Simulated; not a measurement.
**YBi2ClO4: one atom moved along a line**

Level of theory: DFT LDA, scalar-relativistic, plane waves, PAW. Settings: plane waves to 420 eV, k-mesh 8×8×4 (Γ-centred), Gaussian smearing 0.05 eV. Spin–orbit coupling is left out, which can shift energies with elements as heavy as these. No spin polarisation. Energies are free energies at this smearing, counted from the undisturbed cell; pressure is positive in compression.

Zero of the scan (as given, not relaxed at this level; it stands at -4.1 GPa, and it needn't be the usual structure):

```
Y Bi Cl O
1.0
     3.84930    0.00000    0.00000
     0.00000    3.84930    0.00000
     0.00000    0.00000    8.88500
Y Bi Cl O
1 2 1 4
Direct
  0.00000 0.00000 0.00000
  0.50000 0.50000 0.71930
  0.50000 0.50000 0.28070
  0.00000 0.00000 0.50000
  0.50000 0.00000 0.84600
  0.00000 0.50000 0.84600
  0.50000 0.00000 0.15400
  0.00000 0.50000 0.15400
```

Atom 4 (Cl) is moved by x along the Cartesian unit vector (-0.575, -0.575, 0.582); the cell and all other atoms stay fixed.

```tsv
x (Å)	ΔE (meV/cell)
-0.6000	348.9
-0.2000	28.7
0.0000	0.0
0.1000	7.0
0.3000	67.9
0.4000	129.1
0.5000	219.4
```

**Question.** Predict the force along x on the moved atoms (eV/Å) at each point.

**Answer.**
| x (Å) | force along x on the moved atoms (eV/Å) |
| --- | --- |
| -0.6000 | 1.53 |
| -0.2000 | 0.30 |
| 0.0000 | 0.00 |
| 0.1000 | -0.14 |
| 0.3000 | -0.49 |
| 0.4000 | -0.74 |
| 0.5000 | -1.08 |

Timing: 7 of the runs behind this (LDA single point; inputs of 8 atoms) took 14 to 41 s of wall time each (median 37 s), on 2 threads (processor not recorded). Launch command: `dft run input.yaml --threads 2 --pin off --max-ram 2560MiB --backend cpu --events-out ev --progress --plain --runs-dir out`. The program was a development build.
